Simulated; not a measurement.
## Mixing Gd and Y in the structure of GdNi2B2C

All numbers are calculated (PBE, collinear spin where a start has a moment, no spin-orbit coupling; PAW set soft_2, 420 eV, k-mesh 4×4×4), not measured.

End member GdNi2B2C, relaxed:

```yaml
crystal:
  lattice:
    - [-5.37566, 1.79189, -5.15533]
    - [-1.79189, -5.37566, 5.15533]
    - [1.79189, 5.37566, 5.15533]
  atoms:
    - { symbol: B, position: [0.60000, 0.75489, 0.55489] }
    - { symbol: B, position: [0.20000, 0.15489, 0.75489] }
    - { symbol: B, position: [0.00000, 0.35489, 0.35489] }
    - { symbol: B, position: [0.80000, 0.55489, 0.95489] }
    - { symbol: B, position: [0.40000, 0.95489, 0.15489] }
    - { symbol: B, position: [0.60000, 0.04511, 0.84511] }
    - { symbol: B, position: [0.20000, 0.44511, 0.04511] }
    - { symbol: B, position: [0.00000, 0.64511, 0.64511] }
    - { symbol: B, position: [0.80000, 0.84511, 0.24511] }
    - { symbol: B, position: [0.40000, 0.24511, 0.44511] }
    - { symbol: C, position: [0.60000, 0.90000, 0.70000] }
    - { symbol: C, position: [0.20000, 0.30000, 0.90000] }
    - { symbol: C, position: [0.00000, 0.50000, 0.50000] }
    - { symbol: C, position: [0.80000, 0.70000, 0.10000] }
    - { symbol: C, position: [0.40000, 0.10000, 0.30000] }
    - { symbol: Gd, position: [0.40000, 0.60000, 0.80000] }
    - { symbol: Gd, position: [0.00000, 0.00000, 0.00000] }
    - { symbol: Gd, position: [0.80000, 0.20000, 0.60000] }
    - { symbol: Gd, position: [0.60000, 0.40000, 0.20000] }
    - { symbol: Gd, position: [0.20000, 0.80000, 0.40000] }
    - { symbol: Ni, position: [0.70000, 0.55000, 0.65000] }
    - { symbol: Ni, position: [0.30000, 0.95000, 0.85000] }
    - { symbol: Ni, position: [0.10000, 0.15000, 0.45000] }
    - { symbol: Ni, position: [0.90000, 0.35000, 0.05000] }
    - { symbol: Ni, position: [0.50000, 0.75000, 0.25000] }
    - { symbol: Ni, position: [0.30000, 0.45000, 0.35000] }
    - { symbol: Ni, position: [0.90000, 0.85000, 0.55000] }
    - { symbol: Ni, position: [0.70000, 0.05000, 0.15000] }
    - { symbol: Ni, position: [0.50000, 0.25000, 0.75000] }
    - { symbol: Ni, position: [0.10000, 0.65000, 0.95000] }
```

The end members, relaxed in this structure: Gd: 11.04 Å³ an atom; Y: 10.89 Å³ an atom. The 5 Gd sites of a small cell are then shared in one or more ways, and cell and atoms relax.

Do the two mix?



```json
{"sites taken": "3 Gd, 2 Y", "mixing energy (meV a mixed site)": "1.0", "volume (Å³ an atom)": "10.98", "volume over the mean of the ends (%)": "0.0", "moment (μB)": "21.6"}
{"sites taken": "4 Gd, 1 Y", "mixing energy (meV a mixed site)": "0.8", "volume (Å³ an atom)": "11.01", "volume over the mean of the ends (%)": "0.0", "moment (μB)": "28.7"}
```

Mixing costs or gains less than 20 meV a site, which is within the noise of k mesh and relaxation, so the sign isn't settled. Ideal mixing entropy is worth up to 18 meV a site at 300 K and 60 meV at 1000 K, so the crystal should mix when hot.

One relaxed mixed cell (Gd3Y2Ni10B10C5):

```
mixed
1.0
    -5.3503    1.7840   -5.1743
    -1.7837   -5.3524    5.1745
     1.7835    5.3523    5.1744
B C Y Gd Ni
10 5 2 3 10
Direct
  0.6004 0.7553 0.5558
  0.2002 0.1557 0.7553
  0.0005 0.3548 0.3563
  0.7998 0.5553 0.9554
  0.4010 0.9555 0.1565
  0.6003 0.0442 0.8448
  0.2003 0.4447 0.0443
  0.0005 0.6439 0.6453
  0.7998 0.8441 0.2442
  0.4010 0.2443 0.4453
  0.6004 0.8998 0.7003
  0.1997 0.3012 0.8983
  0.0011 0.4983 0.5024
  0.7982 0.6993 0.0985
  0.4026 0.1002 0.3022
  0.4002 0.6000 0.7999
  0.8006 0.1996 0.6008
  0.0010 0.0005 0.0003
  0.6004 0.3998 0.2003
  0.1998 0.7991 0.4004
  0.7004 0.5497 0.6504
  0.3004 0.9498 0.8506
  0.1003 0.1495 0.4501
  0.9003 0.3499 0.0503
  0.5005 0.7500 0.2503
  0.3004 0.4496 0.3503
  0.9003 0.8497 0.5501
  0.7003 0.0496 0.1503
  0.5004 0.2498 0.7502
  0.1004 0.6500 0.9505
```

Caveats: Gd without a U keeps its half-filled shell, but its 4f levels lie too near the Fermi level; a metal with Cr, Mn, Fe, Co or Ni was run without spin, and may be magnetic; open f or d shells may hold a state above the lowest; a small cell repeats its arrangement periodically, so this isn't a truly random crystal; the end members kept the symmetry of the structure while the mixed cells were free to distort, which can lower these; an end member made by putting another element on the site need not exist, and other phases weren't compared.

Wall-clock times, where recorded: PBE single point (2 runs, 30 atoms), 9.1 to 55 s each; PBE cell relaxation (4 runs, 6 to 30 atoms), 15 s to 15 min each. They ran on 8 threads of Arm Neoverse V2. Launch command: `dft run input.yaml --threads 8 --pin off --max-ram 14336MiB --backend cpu --events-out ev --progress --plain --runs-dir out`. The times give a sense of scale, and aren't a controlled comparison. The hosts were shared, so the times are rough. The program was a development build.
